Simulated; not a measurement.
Runs of the program on VO2. Symmetry: C2/m, No. 12, monoclinic system. Conventional cell: a = 5.024 Å, b = 3.067 Å, c = 5.048 Å, α = 90.00°, β = 107.92°, γ = 90.00°. V (site symmetry 2/m) is surrounded by 6 O at 1.89 to 2.02 Å. O (site symmetry m) has 3 V at 1.89 to 2.02 Å as nearest neighbours. The cell comes from a database or a generator and needn't be the stable form of this composition.

| task | level | potentials or basis | U | cell | cutoff (eV) | basis error allowed | gap on the mesh (eV) | pressure (GPa) | moment (μB) | largest force (eV/Å) |
| --- | --- | --- | --- | --- | --- | --- | --- | --- | --- | --- |
| relaxation of cell and atoms | PBEsol | all-electron LAPW, scalar-relativistic | - | relaxed to 30 GPa | - | 0.002 eV/atom | - | 30.0 | (b) | - |
| relaxation of cell and atoms | PBEsol | all-electron LAPW, scalar-relativistic | - | relaxed | - | 0.002 eV/atom | - | 0.0 | 1.00 | - |
| band structure | PBEsol | all-electron LAPW, non-relativistic | - | as given | 411 | 0.002 eV/atom | - | -12.4 | 1.00 | 0.77 |
| relaxation of cell and atoms | PBEsol | all-electron LAPW, scalar-relativistic | - | relaxed to 10 GPa | - | 0.002 eV/atom | - | 10.0 | 0.99 | - |
| density of states | PBEsol+U | all-electron LAPW, scalar-relativistic | V d U = 8 eV | as given | 411 | 0.002 eV/atom | 2.34 | (c) | 1.00 | 0.61 |
| band structure | PBEsol | all-electron LAPW, inner shells corrected to Dirac's equation | - | as given | 411 | 0.002 eV/atom | - | -13.1 | 1.00 | 0.80 |
| band structure | PBEsol | all-electron LAPW, scalar-relativistic | - | as given | 411 | 0.002 eV/atom | - | -13.1 | 1.00 | 0.80 |
| band structure | PBEsol | all-electron PAW datasets made for the crystal | - | as given | 500 | - | - | -13.1 | 1.00 | 0.80 |
| density of states | PBEsol+U | all-electron LAPW, scalar-relativistic | V d U = 2 eV | as given | 411 | 0.002 eV/atom | 0.39 | -10.6 | 1.00 | 0.83 |
| density of states | PBEsol | all-electron LAPW, scalar-relativistic | - | as given | 411 | 0.002 eV/atom | none | -13.1 | 1.00 | 0.80 |
| density of states | PBEsol+U | all-electron LAPW, scalar-relativistic | V d U = 4 eV | as given | 411 | 0.002 eV/atom | 1.28 | (a) | 1.00 | 0.77 |
| relaxation of cell and atoms | PBEsol | all-electron LAPW, scalar-relativistic | - | relaxed to 20 GPa | - | 0.002 eV/atom | - | 20.0 | 0.93 | - |

Alike in all rows: spin collinear, ferromagnetic start; k mesh 10 × 10 × 6; smearing fermi-dirac 0.05 eV.

Task: Fill in the values left out.

Result: (a) -8.7; (b) 0.70; (c) -4.3.

Caveats: semilocal functionals often make such compounds metallic where correlation or magnetic order opens a gap, which also shifts bond lengths (some runs); the density of states is complete only up to the lowest level of the last band computed (some runs); the magnetic state may not be the lowest (some runs); U is the effective U less J, on atomic orbitals that reach past the spheres (some runs).

A k mesh can miss the band edges.

A gap of «none» marks a metal or a gap under the smearing width.

The runs don't all hold the same shells in valence.

Run times: 12 timed runs behind this (inputs of 3 atoms) took 25 s to 5.3 min of wall time each (median 3.5 min), on 4 threads of various AMD EPYC and Intel Xeon processors. Of these: PBEsol band structure (4 runs), 25 to 36 s each; PBEsol cell relaxation (4 runs), 3.9 to 5.3 min each. Launch command: `dft run input.yaml --threads 4 --pin off --max-ram 12288MiB --backend cpu --events-out ev --progress --plain --runs-dir out`. This isn't a like-for-like benchmark. The hosts were shared, and the program was a development build.
